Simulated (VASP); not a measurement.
# Find the fault: Cr, core levels, initial state

Cr, Im-3m (no. 229), 1 atom in the cell. LDA, core levels, initial state; PAW potentials Cr_pv (LDA set).

The run ends normally, but its results are wrong: core level below the reference off by up to 2.384 eV.

The input:

INCAR:
```
SYSTEM = Cr
GGA = CA ; PREC = Accurate
ENCUT = 400 ; EDIFF = 1E-7
LREAL = .FALSE. ; LASPH = .TRUE.
ALGO = Normal ; NELM = 120
LWAVE = .FALSE. ; LCHARG = .FALSE.
ISMEAR = 1 ; SIGMA = 0.1
ISPIN = 2 ; MAGMOM = 3
LORBIT = 11 ; LMAXMIX = 4
ICORELEVEL = 1
```

KPOINTS:
```
Automatic mesh
0
Gamma
  1 1 1
  0 0 0
```

POSCAR:
```
Cr
1.0
   -1.4844496776      1.4844496776      1.4844496776
    1.4844496776     -1.4844496776      1.4844496776
    1.4844496776      1.4844496776     -1.4844496776
Cr
1
Direct
    0.0000000000      0.0000000000      0.0000000000
```

Commands:
```
cat potpaw_LDA.64/Cr_pv/POTCAR > POTCAR
mpirun -np 2 vasp_std > vasp.out
```

## Answer

Cause: one k point for a small cell. A small cell has a large Brillouin zone, which one k point can't stand for.

What mends it: k mesh: 1 × 1 × 1 becomes 18 × 18 × 18.

The working inputs serve as the yardstick here. Their own meshes and cutoffs needn't be converged.

Timing: 3 timed runs behind this needed 1 s to 5.4 min of wall time each, on 2 MPI ranks of Intel Xeon 6975P-C (Granite Rapids). Among them: LDA relaxation, 5.4 min. The hosts were shared with other jobs.
